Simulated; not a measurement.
# Si: energy above lowest point and pressure as volume scale varies

Free energy against uniform scaling of the volume at fixed shape and fractions; periodic cell, basis, potentials, k mesh and filling as listed. The results are calculated, by an electronic-structure code.

The cell before it is scaled or strained (space group P6_3/mmc, No. 194):
```
Si
1.0
      2.4521     0.0000     0.0000
     -1.2261     2.1236     0.0000
      0.0000     0.0000     4.1658
Si
2
Direct
  0.33333 0.66667 0.25000
  0.66667 0.33333 0.75000
```

Settings of every row: functional PBE; dispersion none; potentials PAW; wave cutoff 500 eV; density cutoff 2000 eV; k mesh 13x13x7; k shift 0x0x0; occupations cold; smearing width 0.1 eV; spin none.

Limits: all rows lie far from zero pressure; coarse k mesh, up to 40 meV an atom off; minimum outside the range.

```
row  volume scale  V (Å³/atom)  energy above lowest point (meV/atom)  pressure (GPa)
  1        0.9406       10.202                                 382.6           65.76
  2        0.9703       10.524                                 260.8           55.61
  3             1       10.846                                     ?               ?
  4        1.0297       11.168                                  71.8           39.14
  5        1.0594       11.491                                     0           32.45
```

Question: what energy above lowest point and pressure should row 3 give?

Worked fit of energy above lowest point. Take u = (V_r/V)^(2/3) − 1 with V_r = 10.846 Å³ an atom, which is twice the finite (Eulerian) strain; such expansions in the strain, on which the Birch-Murnaghan equation of state is built, carry the rest volume and the bulk modulus. The shown rows have u = 0.04165, 0.0203, -0.01932, -0.03778. Least squares give energy above lowest point = 157.98 + 4757.3 × u + 15256 × u² meV/atom; a straight line predicts inner rows, each left out in turn, worse (root mean square 14 against 0.096 meV/atom). All shown rows lie on it to the printed digit. The withheld row has u = 0, so the fit gives 157.98 + 4757.3 × (0) + 15256 × (0)² = 158.0 meV/atom.

The calculation gave 158 meV/atom. The fit meets it to the printed digit.

Worked fit of pressure. Take u = (V_r/V)^(2/3) − 1 with V_r = 10.846 Å³ an atom, which is twice the finite (Eulerian) strain; such expansions in the strain, on which the Birch-Murnaghan equation of state is built, carry the rest volume and the bulk modulus. The shown rows have u = 0.04165, 0.0203, -0.01932, -0.03778. Least squares give pressure = 46.797 + 415.5 × u + 951.7 × u² GPa; a straight line predicts inner rows, each left out in turn, worse (root mean square 0.87 against 0.036 GPa). The rows lie off it by 0.01, -0.01, 0.02, -0.01. The withheld row has u = 0, so the fit gives 46.797 + 415.5 × (0) + 951.7 × (0)² = 46.80 GPa.

The calculation gave 46.8 GPa. The fit meets it to the printed digit.

Run times: 5 timed runs behind this (inputs of 2 atoms) took 0.78 to 0.84 s of wall time each (median 0.79 s), on one thread of Arm Neoverse V2. The hosts were shared, and the program was a development build.
